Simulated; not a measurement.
Ti2O3: field gradients at two levels of theory

Cell: a structure deposited in the COD, ions relaxed with PBE at fixed cell.

Space group R-3c:H (No. 167); a = 5.1490, c = 13.6420 Å, γ = 120.00°.

```csv
site,Wyckoff,site symmetry,x,y,z
Ti,12c,3.,0.0000,0.0000,0.3461
O,18e,.2,0.6462,0.6667,0.9167
```

One atom of each set is listed; the run and its k-mesh use a cell of 10 atoms with edges of 5.43, 5.43, 5.43 Å.

First run. Method: Kohn–Sham DFT, PBE, plane waves and PAW, scalar-relativistic, collinear spin, 420 eV cutoff, Γ-centred 9×9×9 k-points, Fermi–Dirac smearing 0.05 eV. Start moments as typed (μB): 1 on each Ti, none on the rest.

```
site  V_zz (10²¹ V/m²)     η
  Ti             -1.87  0.00
   O             -2.76  0.05
```

Second run. The same atoms and settings, except that the functional is LDA.

Q: Given the first result, estimate the second.

A: 

```tsv
site	V_zz	η	change of V_zz
Ti	-1.73	0.00	+0.14
O	-2.59	0.10	+0.17
```

The largest change of V_zz is on O, from -2.76 to -2.59. In per cent, |V_zz| changes by -6 on O (all sites that start above 2).

The run finds no gap above 0.1 eV (a metal, or nearly one), so the gradients can move by 10 % or more with the k-mesh. Semilocal functionals can leave a metal where correlation in the d or f shell opens a gap in the real compound, and that would change the values at and beside Ti. The start moments die out, and the run ends without spin.
For the first run: At this cell the principal stresses reach 5 GPa in size with PBE, which can matter for small gradients.
For the second run: At this cell the LDA pressure is -13 GPa, so with LDA the cell would shrink if it were relaxed.

Run times: of two timed runs behind this (inputs of 10 atoms), the shorter needed 24 s of wall time and the longer 59 s, on 4 threads of Intel Xeon Platinum 8259CL (Skylake/Cascade Lake). Launch command: `dft run input.yaml --threads 4 --pin off --max-ram 8192MiB --backend cpu --events-out ev --progress --plain --runs-dir out`. The hosts were shared with other jobs. The program was a development build.
